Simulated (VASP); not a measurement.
Write the native input for VASP 6.6.1 that does the following.

| Item | Value |
| --- | --- |
| Task | electron localisation function |
| Functional | BLYP |
| Potentials or basis | VASP PAW PBE potentials, release 64 (Tl_d, Br) |
| Cutoff | 520 eV |
| k mesh | 4 × 4 × 4 |
| Occupations | gaussian, width 0.1 eV |
| Spin | no spin polarisation |
| Further INCAR settings | ALGO = Normal; EDIFF = 1e-06 |

The structure of TlBr lies in TlBr.cif:

```cif
data_TlBr
_cell_length_a 7.00284448
_cell_length_b 7.00284448
_cell_length_c 7.00284448
_cell_angle_alpha 90.00000000
_cell_angle_beta 90.00000000
_cell_angle_gamma 90.00000000
_space_group_name_H-M_alt 'Fm-3m'
_space_group_name_Hall '-F 4 2 3'
_space_group_IT_number 225
loop_
_space_group_symop_operation_xyz
'x,y,z'
'-x,-y,-z'
'-y,x,z'
'y,-x,-z'
'-x,-y,z'
'x,y,-z'
'y,-x,z'
'-y,x,-z'
'x,-y,-z'
'-x,y,z'
'-y,-x,-z'
'y,x,z'
'-x,y,-z'
'x,-y,z'
'y,x,-z'
'-y,-x,z'
'z,x,y'
'-z,-x,-y'
'z,-y,x'
'-z,y,-x'
'z,-x,-y'
'-z,x,y'
'z,y,-x'
'-z,-y,x'
'-z,x,-y'
'z,-x,y'
'-z,-y,-x'
'z,y,x'
'-z,-x,y'
'z,x,-y'
'-z,y,x'
'z,-y,-x'
'y,z,x'
'-y,-z,-x'
'x,z,-y'
'-x,-z,y'
'-y,z,-x'
'y,-z,x'
'-x,z,y'
'x,-z,-y'
'-y,-z,x'
'y,z,-x'
'-x,-z,-y'
'x,z,y'
'y,-z,-x'
'-y,z,x'
'x,-z,y'
'-x,z,-y'
'x,y+1/2,z+1/2'
'-x,-y+1/2,-z+1/2'
'-y,x+1/2,z+1/2'
'y,-x+1/2,-z+1/2'
'-x,-y+1/2,z+1/2'
'x,y+1/2,-z+1/2'
'y,-x+1/2,z+1/2'
'-y,x+1/2,-z+1/2'
'x,-y+1/2,-z+1/2'
'-x,y+1/2,z+1/2'
'-y,-x+1/2,-z+1/2'
'y,x+1/2,z+1/2'
'-x,y+1/2,-z+1/2'
'x,-y+1/2,z+1/2'
'y,x+1/2,-z+1/2'
'-y,-x+1/2,z+1/2'
'z,x+1/2,y+1/2'
'-z,-x+1/2,-y+1/2'
'z,-y+1/2,x+1/2'
'-z,y+1/2,-x+1/2'
'z,-x+1/2,-y+1/2'
'-z,x+1/2,y+1/2'
'z,y+1/2,-x+1/2'
'-z,-y+1/2,x+1/2'
'-z,x+1/2,-y+1/2'
'z,-x+1/2,y+1/2'
'-z,-y+1/2,-x+1/2'
'z,y+1/2,x+1/2'
'-z,-x+1/2,y+1/2'
'z,x+1/2,-y+1/2'
'-z,y+1/2,x+1/2'
'z,-y+1/2,-x+1/2'
'y,z+1/2,x+1/2'
'-y,-z+1/2,-x+1/2'
'x,z+1/2,-y+1/2'
'-x,-z+1/2,y+1/2'
'-y,z+1/2,-x+1/2'
'y,-z+1/2,x+1/2'
'-x,z+1/2,y+1/2'
'x,-z+1/2,-y+1/2'
'-y,-z+1/2,x+1/2'
'y,z+1/2,-x+1/2'
'-x,-z+1/2,-y+1/2'
'x,z+1/2,y+1/2'
'y,-z+1/2,-x+1/2'
'-y,z+1/2,x+1/2'
'x,-z+1/2,y+1/2'
'-x,z+1/2,-y+1/2'
'x+1/2,y,z+1/2'
'-x+1/2,-y,-z+1/2'
'-y+1/2,x,z+1/2'
'y+1/2,-x,-z+1/2'
'-x+1/2,-y,z+1/2'
'x+1/2,y,-z+1/2'
'y+1/2,-x,z+1/2'
'-y+1/2,x,-z+1/2'
'x+1/2,-y,-z+1/2'
'-x+1/2,y,z+1/2'
'-y+1/2,-x,-z+1/2'
'y+1/2,x,z+1/2'
'-x+1/2,y,-z+1/2'
'x+1/2,-y,z+1/2'
'y+1/2,x,-z+1/2'
'-y+1/2,-x,z+1/2'
'z+1/2,x,y+1/2'
'-z+1/2,-x,-y+1/2'
'z+1/2,-y,x+1/2'
'-z+1/2,y,-x+1/2'
'z+1/2,-x,-y+1/2'
'-z+1/2,x,y+1/2'
'z+1/2,y,-x+1/2'
'-z+1/2,-y,x+1/2'
'-z+1/2,x,-y+1/2'
'z+1/2,-x,y+1/2'
'-z+1/2,-y,-x+1/2'
'z+1/2,y,x+1/2'
'-z+1/2,-x,y+1/2'
'z+1/2,x,-y+1/2'
'-z+1/2,y,x+1/2'
'z+1/2,-y,-x+1/2'
'y+1/2,z,x+1/2'
'-y+1/2,-z,-x+1/2'
'x+1/2,z,-y+1/2'
'-x+1/2,-z,y+1/2'
'-y+1/2,z,-x+1/2'
'y+1/2,-z,x+1/2'
'-x+1/2,z,y+1/2'
'x+1/2,-z,-y+1/2'
'-y+1/2,-z,x+1/2'
'y+1/2,z,-x+1/2'
'-x+1/2,-z,-y+1/2'
'x+1/2,z,y+1/2'
'y+1/2,-z,-x+1/2'
'-y+1/2,z,x+1/2'
'x+1/2,-z,y+1/2'
'-x+1/2,z,-y+1/2'
'x+1/2,y+1/2,z'
'-x+1/2,-y+1/2,-z'
'-y+1/2,x+1/2,z'
'y+1/2,-x+1/2,-z'
'-x+1/2,-y+1/2,z'
'x+1/2,y+1/2,-z'
'y+1/2,-x+1/2,z'
'-y+1/2,x+1/2,-z'
'x+1/2,-y+1/2,-z'
'-x+1/2,y+1/2,z'
'-y+1/2,-x+1/2,-z'
'y+1/2,x+1/2,z'
'-x+1/2,y+1/2,-z'
'x+1/2,-y+1/2,z'
'y+1/2,x+1/2,-z'
'-y+1/2,-x+1/2,z'
'z+1/2,x+1/2,y'
'-z+1/2,-x+1/2,-y'
'z+1/2,-y+1/2,x'
'-z+1/2,y+1/2,-x'
'z+1/2,-x+1/2,-y'
'-z+1/2,x+1/2,y'
'z+1/2,y+1/2,-x'
'-z+1/2,-y+1/2,x'
'-z+1/2,x+1/2,-y'
'z+1/2,-x+1/2,y'
'-z+1/2,-y+1/2,-x'
'z+1/2,y+1/2,x'
'-z+1/2,-x+1/2,y'
'z+1/2,x+1/2,-y'
'-z+1/2,y+1/2,x'
'z+1/2,-y+1/2,-x'
'y+1/2,z+1/2,x'
'-y+1/2,-z+1/2,-x'
'x+1/2,z+1/2,-y'
'-x+1/2,-z+1/2,y'
'-y+1/2,z+1/2,-x'
'y+1/2,-z+1/2,x'
'-x+1/2,z+1/2,y'
'x+1/2,-z+1/2,-y'
'-y+1/2,-z+1/2,x'
'y+1/2,z+1/2,-x'
'-x+1/2,-z+1/2,-y'
'x+1/2,z+1/2,y'
'y+1/2,-z+1/2,-x'
'-y+1/2,z+1/2,x'
'x+1/2,-z+1/2,y'
'-x+1/2,z+1/2,-y'
loop_
_atom_site_label
_atom_site_type_symbol
_atom_site_symmetry_multiplicity
_atom_site_Wyckoff_symbol
_atom_site_fract_x
_atom_site_fract_y
_atom_site_fract_z
_atom_site_occupancy
Tl1 Tl 4 a 0.0000000000 0.0000000000 0.0000000000 1
Br1 Br 4 b 0.5000000000 0.0000000000 0.0000000000 1
```

The structure of TlBr lies in POSCAR:

```
Tl Br
 1.0000000000000000
     7.0028444800000003    0.0000000000000000    0.0000000000000000
     0.0000000000000000    7.0028444800000003    0.0000000000000000
     0.0000000000000000    0.0000000000000000    7.0028444800000003
 Tl  Br 
   4   4
Cartesian
  0.0000000000000000  0.0000000000000000  0.0000000000000000
  0.0000000000000000  3.5014222400000001  3.5014222400000001
  3.5014222400000001  0.0000000000000000  3.5014222400000001
  3.5014222400000001  3.5014222400000001  0.0000000000000000
  3.5014222400000001  0.0000000000000000  0.0000000000000000
  0.0000000000000000  3.5014222400000001  0.0000000000000000
  0.0000000000000000  0.0000000000000000  3.5014222400000001
  3.5014222400000001  3.5014222400000001  3.5014222400000001
```

The cell comes from a database or a generator and needn't be the stable form of this composition.

The cell isn't the ideal one: volume scaled by 1.15.

These files were run (other wordings do the same):

INCAR

```
  PREC = Accurate
  ENCUT = 520
  EDIFF = 1E-6
  ISMEAR = 0
  SIGMA = 0.1
  LREAL = F
  LASPH = T
  NELM = 80
  ALGO = Normal
  ISIF = 2
  LWAVE = F
  LCHARG = T
  GGA = B5
  ALDAX = 1.0
  AGGAX = 1.0
  AGGAC = 1.0
  ALDAC = 0.0
  LELF = T
```

KPOINTS

```
Automatic mesh
0
Gamma
  4 4 4
```

Potentials or basis: VASP PAW PBE potentials, release 64 (Tl_d, Br).

The run is started by

```console
$ ase convert -i cif -o vasp TlBr.cif POSCAR
$ cat potpaw_PBE.64/Tl_d/POTCAR potpaw_PBE.64/Br/POTCAR > POTCAR
$ mpirun -np 1 vasp_std > vasp.out
```

It gave:

```
Pressure               : -0.2 GPa
Band gap on the k mesh : 2.57 eV
```

Caveat: the PAW data sets were made with another functional, which shifts forces and pressure a little; spin-orbit coupling is left out, which as a rule narrows the gap of such compounds by several tenths of an eV.

It took 2.1 min on 1 thread of Intel(R) Xeon(R) 6975P-C (Granite Rapids), with other jobs on the host, peak memory 0.46 GiB.
